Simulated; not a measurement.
# Calculated ¹⁷O NMR of the central transition for Be4Si2H2O9

Cell: an entry of the Crystallography Open Database (COD) whose atoms were relaxed with PBE, the cell held.

```
Be Si H O
1.0
     4.35675   -7.63400    0.00000
     4.35675    7.63400    0.00000
     0.00000    0.00000    4.56830
Be Si H O
8 4 4 18
Direct
  0.11807 0.22500 0.15570
  0.88193 0.77500 0.65570
  0.77500 0.88193 0.15570
  0.22500 0.11807 0.65570
  0.10612 0.54790 0.15046
  0.89388 0.45210 0.65046
  0.45210 0.89388 0.15046
  0.54790 0.10612 0.65046
  0.21167 0.43897 0.65195
  0.78833 0.56103 0.15195
  0.56103 0.78833 0.65195
  0.43897 0.21167 0.15195
  0.80164 0.19836 0.43176
  0.19836 0.80164 0.93176
  0.13494 0.86506 0.44399
  0.86506 0.13494 0.94399
  0.16776 0.41611 0.00285
  0.83224 0.58389 0.50285
  0.58389 0.83224 0.00285
  0.41611 0.16776 0.50285
  0.16335 0.24897 0.50638
  0.83665 0.75103 0.00638
  0.75103 0.83665 0.50638
  0.24897 0.16335 0.00638
  0.08524 0.50489 0.50116
  0.91476 0.49511 0.00116
  0.49511 0.91476 0.50116
  0.50489 0.08524 0.00116
  0.41822 0.58178 0.58608
  0.58178 0.41822 0.08608
  0.24174 0.75826 0.08899
  0.75826 0.24174 0.58899
  0.90859 0.09141 0.10019
  0.09141 0.90859 0.60019
```

Sites (sets of like atoms) are named by element and the number of their first atom in this list.

Level of theory: DFT, PBE, plane waves and PAW, scalar-relativistic, 420 eV cutoff, Γ-centred 3×3×5 k-points, Fermi–Dirac smearing 0.02 eV.

¹⁷O has I = 5/2 and Q = -25.58 mb (Pyykkö 2018); at 7.05 T its Larmor frequency is ν₀ = 40.7 MHz. Only the quadrupole interaction is simulated: positions count from each site's isotropic chemical shift, and shift anisotropy, dipolar and J coupling are left out.

Q: Simulate the second-order pattern (static powder, Gaussian broadening 1 kHz) of site O33 (1 H at 0.98 Å, 2 Be at 1.62 Å).

A: The calculation gives C_Q = -7.21 MHz and η = 0.57, so ν_Q = 1.08 MHz and the centre of gravity lies at -209 ppm (-8.50 kHz).

| offset (kHz) | height |
| --- | --- |
| -44.12 | 0 |
| -42.36 | 0 |
| -40.61 | 8 |
| -38.85 | 31 |
| -37.10 | 32 |
| -35.34 | 33 |
| -33.59 | 34 |
| -31.83 | 36 |
| -30.08 | 37 |
| -28.32 | 38 |
| -26.57 | 40 |
| -24.81 | 41 |
| -23.06 | 43 |
| -21.30 | 46 |
| -19.55 | 48 |
| -17.79 | 52 |
| -16.03 | 56 |
| -14.28 | 62 |
| -12.52 | 73 |
| -10.77 | 90 |
| -9.01 | 72 |
| -7.26 | 65 |
| -5.50 | 62 |
| -3.75 | 60 |
| -1.99 | 60 |
| -0.24 | 60 |
| 1.52 | 59 |
| 3.27 | 51 |
| 5.03 | 57 |
| 6.78 | 70 |
| 8.54 | 100 |
| 10.29 | 50 |
| 12.05 | 38 |
| 13.80 | 35 |
| 15.56 | 32 |
| 17.31 | 30 |
| 19.07 | 28 |
| 20.83 | 7 |
| 22.58 | 0 |
| 24.34 | 0 |

At O33 V_zz points along its shortest bond, to H (within 2°).

The run behind this (34 atoms in its input) took 2.7 min of wall time on one thread of Intel Xeon Platinum 8488C (Sapphire Rapids). Launch command: `dft run input.yaml --threads 1 --pin off --max-ram 3072MiB --backend cpu --events-out ev --progress --plain --runs-dir out`. The host was shared, and the program was a development build.
